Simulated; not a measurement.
# Te2Pd (Merenskyite): properties at the relaxed cell

An exercise on one series of results from a longer session: the logs are not shown, and one member is left open.

The COD entry's cell or inner coordinates are ideal or old and differ from later refinements, so a difference from it is no clean test against experiment.

Method: DFT PBE+D3(BJ), scalar-relativistic, plane waves, PAW.

2 further runs of the same task are left out: 2 set aside as unsound or not needed.

### Starting point

The structure is trigonal, space group P-3m1 (No. 164). The conventional cell has a = 4.048 Å, b = 4.048 Å, c = 5.047 Å, α = 90.00°, β = 90.00°, γ = 120.00°. Te (site symmetry 3m) has 3 Pd at 2.71 Å as nearest neighbours. Pd (site symmetry -3m) has 6 Te at 2.71 Å as nearest neighbours.

Coordinates:

```
Te Pd
1.0
     4.04774    0.00000    0.00000
    -2.02387    3.50544    0.00000
     0.00000    0.00000    5.04722
Te Pd
2 1
Direct
  0.33333 0.66667 0.27227
  0.66667 0.33333 0.72773
  0.00000 0.00000 0.00000
```

It is the result of an earlier relaxation at this level (volume 23.87 Å³/atom; gap on the mesh: none (metal)).

The first run:

input.yaml reads:

```yaml
crystal:
  lattice:
    - [4.047735491, 0.0, 0.0]
    - [-2.0238677455, 3.505441763, 0.0]
    - [0.0, 0.0, 5.0472223551]
  atoms:
    - { symbol: Te, position: [0.3333333333, 0.6666666667, 0.2722676324] }
    - { symbol: Te, position: [0.6666666667, 0.3333333333, 0.7277323676] }
    - { symbol: Pd, position: [0.0, 0.0, 0.0] }
basis:
  ecutwfc: 420
kpoints:
  mp_grid: { grid: [12, 12, 8] }
hamiltonian:
  xc: pbesol
scf:
  occupations: { method: gaussian, width: 0.1 }
output:
  forces: true
  stress: true
  eigenvalues: true
relax:
  adjacent_minimum: "off"
  f_tol: 0.005
  max_steps: 50
  cell: { stress_tol: 0.05 }
```

Command:

```bash
> dft run input.yaml --threads 1 --pin off --max-ram 2560MiB --backend cpu --events-out ev --progress --plain --runs-dir out
```

Among the steps run: Relaxing with PBEsol; Relaxing with PBE; The cell under LDA.

One of the session's tables, all rows but one given; the rest of the session is left out.

It belongs to the step «One structure, several functionals». 

```
functional  a (Å)  b (Å)  c (Å)  volume (Å³/atom)
PBE+D3(BJ)  4.048  4.048  5.047             23.87
    PBEsol  4.041  4.041  5.063             23.87
       PBE      ?      ?      ?                 ?
       LDA  4.009  4.009  5.035             23.36
```

Estimate the missing values for PBE.

The run gave: a (Å): 4.103; b (Å): 4.103; c (Å): 5.206; volume (Å³/atom): 25.30. In the column «a (Å)» it is the highest.

Wall-clock times with 3 atoms in the input, where recorded: PBE+D3(BJ) cell relaxation, 35 s; PBEsol cell relaxation, 84 s; LDA cell relaxation, 98 s; PBE cell relaxation, 2 min. They ran on one thread of Arm Neoverse V1 or Intel Xeon 6975P-C (Granite Rapids). Each time covers all that its run computed. The hosts were shared with other jobs. The program was a development build.
